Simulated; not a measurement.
**BaGaGeH: all-electron results**

```xyz
4
Lattice="4.3758 0.0000 0.0000 -2.1879 3.7896 0.0000 0.0000 0.0000 5.2687" Properties=species:S:1:pos:R:3 pbc="T T T"
Ba    0.0000    2.5264    0.0000
Ga    0.0000    0.0000    2.9009
Ge    2.1879    1.2632    2.3514
H     0.0000    0.0000    4.6523
```

Atoms are numbered in the order listed.

The geometry is COD entry 4124024, unchecked; take it as a test cell.

No spin–orbit coupling, which matters for the heavy atoms here.

All numbers are computed: DFT, PBEsol, all-electron LAPW, scalar-relativistic; DFT, PBEsol, PAW with the program's default frozen-core files, scalar-relativistic; DFT, PBEsol, all-electron PAW with datasets made for the crystal, scalar-relativistic.

For LAPW: a Γ-centred 8×8×6 k mesh, Fermi–Dirac smearing of 0.02 eV, basis error target 1 meV/atom, no spin polarisation. PAW takes a cutoff of 420 eV at this cell (files made with PBE, cores remade for this functional). The crystal-made all-electron datasets (AE datasets) take a cutoff of 360 eV at this cell. The runs share mesh, smearing and spin set-up. Values come from LAPW unless marked.

No spin–orbit coupling: at heavy atoms the gradients can be off by tens of per cent for that reason.

| Property | Result |
| --- | --- |
| Pressure at this cell | -2.72 GPa |
| Band gap | 0.05 eV, direct at A (0, 0, 0.5) (so small a gap may close at points that the mesh and path miss) |
| Largest force | 0.0009 Ry/bohr on H4 |
| Löwdin charges (with 0.31 e of the cell spilling out of the atomic basis, so their sizes and signs hang on that basis) | Ba1 1.78, Ga2 -0.44, Ge3 -0.73, H4 -0.30 e |
| Bader charges (from the PAW run) | Ba1 +1.22, Ga2 +0.18, Ge3 -0.87, H4 -0.53 e |
| Field gradients Vzz (crystal-made datasets) | Ba1 4.74 (η = 0.00), Ga2 2.21 (η = 0.00), Ge3 -8.07 (η = 0.00), H4 0.35 (η = 0.00) in 10²¹ V/m² |
| Volume per atom | 21.84 Å³ |

Run times: 3 timed runs behind this (inputs of 4 atoms) needed 55 s to 2.9 min of wall time each, on one thread of Arm Neoverse V2. Launch command: `dft run input.yaml --threads 1 --pin off --max-ram 4096MiB --backend cpu --events-out ev --progress --plain --runs-dir out`. The hosts were shared, and the program was a development build.
